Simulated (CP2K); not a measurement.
# MnPt3 (Pm-3m) in CP2K: reference runs

Aim: a first look at MnPt3 with PBE, on the cell as given and on a disturbed one.

Everything below comes from runs of CP2K 2026.2. Logs are shortened: lines on timing, memory, paths and dates and some standing lists are left out, and cuts for length are marked.

## 1. The structure

Symmetry: Pm-3m, No. 221, cubic system. Conventional cell: a = 3.900 Å, b = 3.900 Å, c = 3.900 Å, α = 90.00°, β = 90.00°, γ = 90.00°. Pt (site symmetry 4/mmm) is surrounded by 8 Pt at 2.76 Å and 4 Mn at 2.76 Å. Mn (site symmetry m-3m) is surrounded by 12 Pt at 2.76 Å.

## 2. Single point, PBE, collinear spin, ferromagnetic start

mnpt3_scf.inp reads:

```
&GLOBAL
  PROJECT mnpt3_scf
  RUN_TYPE ENERGY_FORCE
  PRINT_LEVEL LOW
&END GLOBAL
&FORCE_EVAL
  METHOD QS
  STRESS_TENSOR ANALYTICAL
  &DFT
    BASIS_SET_FILE_NAME BASIS_MOLOPT_UCL
    POTENTIAL_FILE_NAME GTH_POTENTIALS
    UKS T
    MULTIPLICITY 6
    &MGRID
      CUTOFF 500
      REL_CUTOFF 60
      NGRIDS 4
    &END MGRID
    &QS
      METHOD GPW
      EPS_DEFAULT 1.0E-10
    &END QS
    &KPOINTS
      SCHEME MONKHORST-PACK 7 7 7
      GAMMA_CENTERED T
      SYMMETRY T
      SYMMETRY_BACKEND SPGLIB
    &END KPOINTS
    &SCF
      SCF_GUESS ATOMIC
      EPS_SCF 1.0E-6
      MAX_SCF 150
      ADDED_MOS 26 31
      CHOLESKY OFF
      EPS_EIGVAL 1.0E-7
      &DIAGONALIZATION ON
        ALGORITHM STANDARD
      &END DIAGONALIZATION
      &MIXING ON
        METHOD PULAY_MIXING
        ALPHA 0.4
        BETA 1.5
        NBUFFER 6
      &END MIXING
      &SMEAR ON
        METHOD FERMI_DIRAC
        ELECTRONIC_TEMPERATURE [K] 580.226
      &END SMEAR
    &END SCF
    &XC
      &XC_FUNCTIONAL PBE
      &END XC_FUNCTIONAL
    &END XC
    &PRINT
      &KPOINTS ON
      &END KPOINTS
      &MULLIKEN ON
      &END MULLIKEN
      &MO ON
        ENERGIES T
        OCCUPATION_NUMBERS T
        &EACH
          QS_SCF 0
        &END EACH
        ADD_LAST NUMERIC
      &END MO
      &LOWDIN ON
      &END LOWDIN
      &HIRSHFELD ON
        SHAPE_FUNCTION DENSITY
      &END HIRSHFELD
    &END PRINT
  &END DFT
  &SUBSYS
    &CELL
      A 3.9000000000 0.0000000000 0.0000000000
      B 0.0000000000 3.9000000000 0.0000000000
      C 0.0000000000 0.0000000000 3.9000000000
      PERIODIC XYZ
    &END CELL
    &COORD
      Pt  1.9500000000 1.9500000000 0.0000000000
      Pt  1.9500000000 0.0000000000 1.9500000000
      Pt  0.0000000000 1.9500000000 1.9500000000
      Mn  0.0000000000 0.0000000000 0.0000000000
    &END COORD
    &KIND Pt
      BASIS_SET TZVP-MOLOPT-SR-GTH-q18
      POTENTIAL GTH-PBE-q18
    &END KIND
    &KIND Mn
      BASIS_SET TZVP-MOLOPT-SR-GTH-q15
      POTENTIAL GTH-PBE-q15
      MAGNETIZATION 4.0
    &END KIND
    &PRINT
      &ATOMIC_COORDINATES ON
      &END ATOMIC_COORDINATES
      &CELL ON
      &END CELL
    &END PRINT
  &END SUBSYS
  &PRINT
    &FORCES ON
    &END FORCES
    &STRESS_TENSOR ON
    &END STRESS_TENSOR
  &END PRINT
&END FORCE_EVAL
```

Potentials or basis: GTH_POTENTIALS Pt GTH-PBE-q18, Mn GTH-PBE-q15; TZVP-MOLOPT-SR-GTH basis.

On the command line:

```bash
$ OMP_NUM_THREADS=1 mpirun -n 2 cp2k.psmp -i mnpt3_scf.inp -o mnpt3_scf.out
```

mnpt3_scf.out:

```text

 CP2K| version string:                                       CP2K version 2026.2
 CP2K| Input file name                                             mnpt3_scf.inp

 GLOBAL| Force Environment number                                              1
 GLOBAL| Basis set file name                                    BASIS_MOLOPT_UCL
 GLOBAL| Potential file name                                      GTH_POTENTIALS
 GLOBAL| MM Potential file name                                     MM_POTENTIAL
 GLOBAL| Coordinate file name                                      __STD_INPUT__
 GLOBAL| Method name                                                        CP2K
 GLOBAL| Project name                                                  mnpt3_scf
 GLOBAL| Run type                                                   ENERGY_FORCE
 GLOBAL| FFT library                                                       FFTW3
 GLOBAL| Diagonalization library                                       ScaLAPACK
 GLOBAL| Cholesky decomposition library                                ScaLAPACK
 GLOBAL| DGEMM library                                                      BLAS
 GLOBAL| Direct generalized diagonalization requested                          F
 GLOBAL| Matrix multiplication library                                 ScaLAPACK
 GLOBAL| Global print level                                                  LOW
 GLOBAL| Total number of message passing processes                             2
 GLOBAL| Number of threads for this process                                    1
 GLOBAL| CPU model name                          Intel(R) Xeon(R) Platinum 8488C

 CELL| Volume [angstrom^3]:                                            59.319000
 CELL| Vector a [angstrom]:       3.900     0.000     0.000   |a| =     3.900000
 CELL| Vector b [angstrom]:       0.000     3.900     0.000   |b| =     3.900000
 CELL| Vector c [angstrom]:       0.000     0.000     3.900   |c| =     3.900000
 CELL| Angle (b,c), alpha [degree]:                                    90.000000
 CELL| Angle (a,c), beta  [degree]:                                    90.000000
 CELL| Angle (a,b), gamma [degree]:                                    90.000000
 CELL| Numerically orthorhombic:                                             YES
 CELL| Periodicity                                                           XYZ

 CELL_REF| Volume [angstrom^3]:                                        59.319000
 CELL_REF| Vector a [angstrom     3.900     0.000     0.000   |a| =     3.900000
 CELL_REF| Vector b [angstrom     0.000     3.900     0.000   |b| =     3.900000
 CELL_REF| Vector c [angstrom     0.000     0.000     3.900   |c| =     3.900000
 CELL_REF| Angle (b,c), alpha [degree]:                                90.000000
 CELL_REF| Angle (a,c), beta  [degree]:                                90.000000
 CELL_REF| Angle (a,b), gamma [degree]:                                90.000000
 CELL_REF| Numerically orthorhombic:                                         YES
 CELL_REF| Periodicity                                                       XYZ

[... 140 lines left out ...]
  Electronic entropic energy:                                  -0.00079008432285
  Fermi energy:                                                 0.55410930017320

  Total energy:                                              -464.75517158291370
  Total energy (extrapolated to T->0):                       -464.75477654075229

 MO| ALPHA EIGENVALUES AND OCCUPATION NUMBERS FOR K POINT 1
 MO|
 MO|  Index      Eigenvalue [a.u.]        Eigenvalue [eV]             Occupation
 MO|      1              -3.053722             -83.096007               1.000000
 MO|      2              -3.053650             -83.094035               1.000000
 MO|      3              -3.053650             -83.094035               1.000000
 MO|      4              -2.530354             -68.854446               1.000000
 MO|      5              -1.408346             -38.323046               1.000000
 MO|      6              -1.401049             -38.124470               1.000000
[... 952 lines left out ...]
 MO|     62               1.658530              45.130899               0.000000
 MO|     63               1.705107              46.398335               0.000000
 MO| Sum:                                                              33.000000
 MO| E(Fermi):            0.554109 a.u.         15.078081 eV

 [... the levels of further k-points ...]

  Integrated spin density:                                          4.2647998024
  Integrated absolute spin density:                                 4.5404439405

 !-----------------------------------------------------------------------------!
                     Mulliken Population Analysis

 #  Atom  Element  Kind  Atomic population (alpha,beta) Net charge  Spin moment
       1     Pt       1         9.059036     9.023498    -0.082534     0.035539
       2     Pt       1         9.059036     9.023498    -0.082534     0.035539
       3     Pt       1         9.059036     9.023498    -0.082534     0.035539
       4     Mn       2         9.455291     5.297108     0.247601     4.158184
 # Total charge and spin       36.632400    32.367600    -0.000000     4.264800

 !-----------------------------------------------------------------------------!

 !-----------------------------------------------------------------------------!
                           Hirshfeld Charges

  #Atom  Element  Kind  Ref Charge     Population       Spin moment  Net charge
      1       Pt     1      18.000    9.066   8.895            0.171      0.039
      2       Pt     1      18.000    9.066   8.895            0.171      0.039
      3       Pt     1      18.000    9.066   8.895            0.171      0.039
      4       Mn     2      15.000    9.434   5.683            3.751     -0.118

  Total Charge                                                           -0.000
 !-----------------------------------------------------------------------------!

 LOWDIN POPULATION ANALYSIS

 #  Atom  Element  Kind  Atomic population (alpha,beta) Net charge  Spin moment
       1     Pt       1         9.103154     8.993600    -0.096754     0.109554
       2     Pt       1         9.077504     8.949437    -0.026941     0.128067
       3     Pt       1         9.176759     8.950678    -0.127437     0.226080
       4     Mn       2         9.274984     5.473885     0.251131     3.801099
 # Total charge and spin       36.632400    32.367600    -0.000000     4.264800

 ENERGY| Total FORCE_EVAL ( QS ) energy [hartree]           -464.755141751936378

 FORCES| Atomic forces [hartree/bohr]
 FORCES|   Atom     x               y               z               |f|
 FORCES|      1  4.34365121E-10  4.34133828E-10 -4.27273397E-10   7.48136214E-10
 FORCES|      2  4.33337792E-10 -4.27462501E-10  4.33953219E-10   7.47543463E-10
 FORCES|      3 -4.27432596E-10  4.33699873E-10  4.33834770E-10   7.47667581E-10
 FORCES|      4  2.08182574E-09  2.08177396E-09  2.08160595E-09   3.60567117E-09
 FORCES| Sum     2.52209605E-09  2.52214516E-09  2.52212055E-09
 FORCES| Total atomic force                                       4.36844100E-09

 STRESS| Analytical stress tensor [bar]
 STRESS|                        x                   y                   z
 STRESS|      x        5.22811313488E+04   5.81157016787E-04   5.81463841698E-04
 STRESS|      y        5.81157016787E-04   5.22811313485E+04   5.81596934321E-04
 STRESS|      z        5.81463841698E-04   5.81596934321E-04   5.22811313485E+04
 STRESS| 1/3 Trace                                             5.22811313486E+04
 STRESS| Determinant                                           1.42900889153E+14

 STRESS| Eigenvectors and eigenvalues of the analytical stress tensor [bar]
 STRESS|                        1                   2                   3
 STRESS| Eigenvalues   5.22811307668E+04   5.22811307676E+04   5.22811325114E+04
 STRESS|      x          -0.236338858556     -0.781501781696      0.577407056713
 STRESS|      y          -0.558729542247      0.595474698121      0.577261797211
 STRESS|      z           0.794962415814      0.186184986246      0.577381943205
```

Run time: 67 s. Hardware: 2 MPI ranks of Intel Xeon Platinum 8488C (Sapphire Rapids), shared host.

The run converged, but a check on its numbers failed (symmetry, net force, bounds or a known fault of this set-up), so they aren't taken as properties of the crystal.

Caveat: the basis of atomic orbitals isn't converged, which shifts pressures, moduli and gaps.

## 3. Single point, PBE, collinear spin, ferromagnetic start (atoms moved at random, drawn with an rms of 0.05 Å)

mnpt3_scf.inp: that of step 2 with these lines changed.

```diff
@@ -16,3 +16,3 @@
       REL_CUTOFF 60
-      NGRIDS 4
+      NGRIDS 5
     &END MGRID
@@ -81,6 +81,7 @@
     &COORD
-      Pt  1.9500000000 1.9500000000 0.0000000000
-      Pt  1.9500000000 0.0000000000 1.9500000000
-      Pt  0.0000000000 1.9500000000 1.9500000000
-      Mn  0.0000000000 0.0000000000 0.0000000000
+      SCALED
+      Pt  0.5050810000 0.4934530000 0.0034960000
+      Pt  0.5034090000 -0.0146590000 0.5038460000
+      Pt  -0.0059260000 0.5013850000 0.5078790000
+      Mn  -0.0006660000 -0.0054110000 0.0120760000
     &END COORD
```

Potentials or basis: GTH_POTENTIALS Pt GTH-PBE-q18, Mn GTH-PBE-q15; TZVP-MOLOPT-SR-GTH basis.

On the command line:

```bash
$ OMP_NUM_THREADS=1 mpirun -n 2 cp2k.psmp -i mnpt3_scf.inp -o mnpt3_scf.out
```

mnpt3_scf.out:

```text

 CP2K| version string:                                       CP2K version 2026.2
 CP2K| Input file name                                             mnpt3_scf.inp

 GLOBAL| Force Environment number                                              1
 GLOBAL| Basis set file name                                    BASIS_MOLOPT_UCL
 GLOBAL| Potential file name                                      GTH_POTENTIALS
 GLOBAL| MM Potential file name                                     MM_POTENTIAL
 GLOBAL| Coordinate file name                                      __STD_INPUT__
 GLOBAL| Method name                                                        CP2K
 GLOBAL| Project name                                                  mnpt3_scf
 GLOBAL| Run type                                                   ENERGY_FORCE
 GLOBAL| FFT library                                                       FFTW3
 GLOBAL| Diagonalization library                                       ScaLAPACK
 GLOBAL| Cholesky decomposition library                                ScaLAPACK
 GLOBAL| DGEMM library                                                      BLAS
 GLOBAL| Direct generalized diagonalization requested                          F
 GLOBAL| Matrix multiplication library                                 ScaLAPACK
 GLOBAL| Global print level                                                  LOW
 GLOBAL| Total number of message passing processes                             2
 GLOBAL| Number of threads for this process                                    1
 GLOBAL| CPU model name                          Intel(R) Xeon(R) Platinum 8488C

 CELL| Volume [angstrom^3]:                                            59.319000
 CELL| Vector a [angstrom]:       3.900     0.000     0.000   |a| =     3.900000
 CELL| Vector b [angstrom]:       0.000     3.900     0.000   |b| =     3.900000
 CELL| Vector c [angstrom]:       0.000     0.000     3.900   |c| =     3.900000
 CELL| Angle (b,c), alpha [degree]:                                    90.000000
 CELL| Angle (a,c), beta  [degree]:                                    90.000000
 CELL| Angle (a,b), gamma [degree]:                                    90.000000
 CELL| Numerically orthorhombic:                                             YES
 CELL| Periodicity                                                           XYZ

 CELL_REF| Volume [angstrom^3]:                                        59.319000
 CELL_REF| Vector a [angstrom     3.900     0.000     0.000   |a| =     3.900000
 CELL_REF| Vector b [angstrom     0.000     3.900     0.000   |b| =     3.900000
 CELL_REF| Vector c [angstrom     0.000     0.000     3.900   |c| =     3.900000
 CELL_REF| Angle (b,c), alpha [degree]:                                90.000000
 CELL_REF| Angle (a,c), beta  [degree]:                                90.000000
 CELL_REF| Angle (a,b), gamma [degree]:                                90.000000
 CELL_REF| Numerically orthorhombic:                                         YES
[... 1143 lines left out ...]
 !-----------------------------------------------------------------------------!
                     Mulliken Population Analysis

 #  Atom  Element  Kind  Atomic population (alpha,beta) Net charge  Spin moment
       1     Pt       1         9.059068     9.023755    -0.082823     0.035313
       2     Pt       1         9.058611     9.023590    -0.082201     0.035021
       3     Pt       1         9.058625     9.023772    -0.082397     0.034852
       4     Mn       2         9.454417     5.298163     0.247420     4.156254
 # Total charge and spin       36.630720    32.369280    -0.000000     4.261440

 !-----------------------------------------------------------------------------!

 !-----------------------------------------------------------------------------!
                           Hirshfeld Charges

  #Atom  Element  Kind  Ref Charge     Population       Spin moment  Net charge
      1       Pt     1      18.000    9.066   8.895            0.171      0.039
      2       Pt     1      18.000    9.066   8.895            0.171      0.039
      3       Pt     1      18.000    9.066   8.895            0.171      0.039
      4       Mn     2      15.000    9.434   5.684            3.749     -0.118

  Total Charge                                                           -0.000
 !-----------------------------------------------------------------------------!

 LOWDIN POPULATION ANALYSIS

 #  Atom  Element  Kind  Atomic population (alpha,beta) Net charge  Spin moment
       1     Pt       1         9.118929     8.964678    -0.083607     0.154251
       2     Pt       1         9.118704     8.964912    -0.083616     0.153792
       3     Pt       1         9.118586     8.964852    -0.083438     0.153734
       4     Mn       2         9.274501     5.474839     0.250661     3.799662
 # Total charge and spin       36.630720    32.369280    -0.000000     4.261440

 ENERGY| Total FORCE_EVAL ( QS ) energy [hartree]           -464.753778477156061

 FORCES| Atomic forces [hartree/bohr]
 FORCES|   Atom     x               y               z               |f|
 FORCES|      1 -8.33611565E-03 -4.91251287E-03  3.02683516E-03   1.01383104E-02
 FORCES|      2 -7.04923834E-03  1.51344775E-02  2.01534026E-03   1.68168299E-02
 FORCES|      3  1.27318227E-02 -1.17232281E-02 -1.45638374E-03   1.73682020E-02
 FORCES|      4  2.39253425E-03  3.07871644E-04 -4.50418746E-03   5.10947255E-03
 FORCES| Sum    -2.60997047E-04 -1.19339180E-03 -9.18395787E-04
 FORCES| Total atomic force                                       1.52831747E-03

 STRESS| Analytical stress tensor [bar]
 STRESS|                        x                   y                   z
 STRESS|      x        5.76238081326E+04  -2.94651948169E+03  -1.21193043507E+03
 STRESS|      y       -2.94651948169E+03   5.62511347431E+04  -5.17494659080E+02
 STRESS|      z       -1.21193043507E+03  -5.17494659080E+02   5.56530806459E+04
 STRESS| 1/3 Trace                                             5.65093411739E+04
 STRESS| Determinant                                           1.79809224698E+14

 STRESS| Eigenvectors and eigenvalues of the analytical stress tensor [bar]
 STRESS|                        1                   2                   3
 STRESS| Eigenvalues   5.33211797851E+04   5.61499075979E+04   6.00569361386E+04
 STRESS|      x           0.586967655876     -0.169651713144      0.791635817269
 STRESS|      y           0.670444659555     -0.446268232145     -0.592746677302
 STRESS|      z           0.453842405940      0.878671133705     -0.148202933052
```

It took 2.4 min on 2 MPI ranks of Intel Xeon Platinum 8488C (Sapphire Rapids), shared host.

The run converged, but a check on its numbers failed (symmetry, net force, bounds or a known fault of this set-up), so they aren't taken as properties of the crystal.

Caveat: the basis of atomic orbitals isn't converged, which shifts pressures, moduli and gaps.
